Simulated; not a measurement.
The system is YB6.

```
Y B
1.0
     4.11300    0.00000    0.00000
     0.00000    4.11300    0.00000
     0.00000    0.00000    4.11300
Y B
1 6
Direct
  0.00000 0.00000 0.00000
  0.50000 0.50000 0.79300
  0.50000 0.50000 0.20700
  0.50000 0.79300 0.50000
  0.79300 0.50000 0.50000
  0.50000 0.20700 0.50000
  0.20700 0.50000 0.50000
```

| Property | Result |
| --- | --- |
| Program | unnamed code |
| Task | single point |
| Functional | PBEsol |
| Potentials or basis | built-in PAW |
| Cutoff | 420 eV (not typed: the program's choice for these potentials) |
| k mesh | 7 × 7 × 7 |
| Occupations | fermi-dirac, width 0.05 eV |
| Spin | no spin polarisation |

On this cell: pressure -1.9 GPa; largest force 2.174 eV/Å; band gap on the k mesh none (metal or under the smearing width).

The same run follows on a disturbed copy (atoms moved at random, drawn with an rms of 0.05 Å):

```
Y B
1.0
     4.11300    0.00000    0.00000
     0.00000    4.11300    0.00000
     0.00000    0.00000    4.11300
Y B
1 6
Direct
  0.99586 0.00637 0.99466
  0.50375 0.50213 0.78803
  0.50354 0.50321 0.20145
  0.48709 0.78932 0.49153
  0.80319 0.50492 0.49907
  0.50714 0.22109 0.49405
  0.20863 0.49184 0.50182
```

Task: What does the disturbed cell give?

Result: The energy (extrapolated to zero smearing) moves by +31.2 meV/atom; pressure -0.8 GPa; largest force 4.357 eV/Å; band gap on the k mesh none (metal or under the smearing width).

Forces on the atoms (eV/Å):
```
Y    0.004 -0.042  0.012
B    0.131  0.233  2.434
B    0.059  0.063 -2.138
B    1.007  3.464  0.226
B    0.964  0.089 -0.155
B   -0.139 -4.354 -0.028
B   -2.026  0.547 -0.351
```

Stress tensor (GPa, compression positive):
```
-1.78  0.45  0.28
 0.45  0.69  0.48
 0.28  0.48 -1.31
```

Caveats: the PAW data sets come from PBE, with cores solved anew for the run's functional, which leaves a small shift of forces and pressure; forces of over 1 eV/Å show positions far from the minimum, so gaps and moduli don't describe the material at rest (some runs).

Of two timed runs behind this (PBEsol single point; inputs of 7 atoms), the shorter took 0.73 s of wall time and the longer 6.5 s, on 4 threads of Arm Neoverse V2. Launch command: `dft run input.yaml --threads 4 --pin off --max-ram 11264MiB --backend cpu --events-out ev --progress --plain --runs-dir out`. The hosts were shared, and the program was a development build.
